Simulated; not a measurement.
Level of theory: DFT PBE, scalar-relativistic, plane waves, PAW. Settings: cutoff 420 eV, Γ-centred meshes no coarser than 0.19 Å⁻¹ for metals and 0.3 Å⁻¹ for insulators (2π included), Gaussian smearing.

All energies are static (0 K, no zero-point motion). Larger cells and other orderings weren't all tried, so the list isn't exhaustive. The k mesh leaves about 4 meV/atom of noise in metals. No run is spin-polarised.

4 distinct structures were compared, and only named types are asked about.

Problem. Which is lower for ZrN, the rock salt or the caesium chloride structure, and by how much?

Solution. The rock salt structure, by 901 meV/atom. It takes 12.1 Å³/atom against 11.4.

Problem. Which is lower for ZrN, the rock salt or the nickel arsenide (N on Ni sites) structure, and by how much?

Solution. The rock salt structure, by 47 meV/atom. It takes 12.1 Å³/atom against 12.1.

Problem. Which is lower for ZrN, the nickel arsenide (N on Ni sites) or the caesium chloride structure, and by how much?

Solution. The nickel arsenide (N on Ni sites) structure, by 854 meV/atom. It takes 12.1 Å³/atom against 11.4.

Wall times, where recorded: PBE relaxation (2 atoms), 25 s on one thread; PBE cell relaxation (15 runs, 2 to 6 atoms), 5.3 to 91 s each on 1 to 2 threads. They ran on various Arm Neoverse and Intel Xeon processors (where recorded). Each time covers all that its run computed. Some hosts were shared, so the times are rough. The program was a development build.
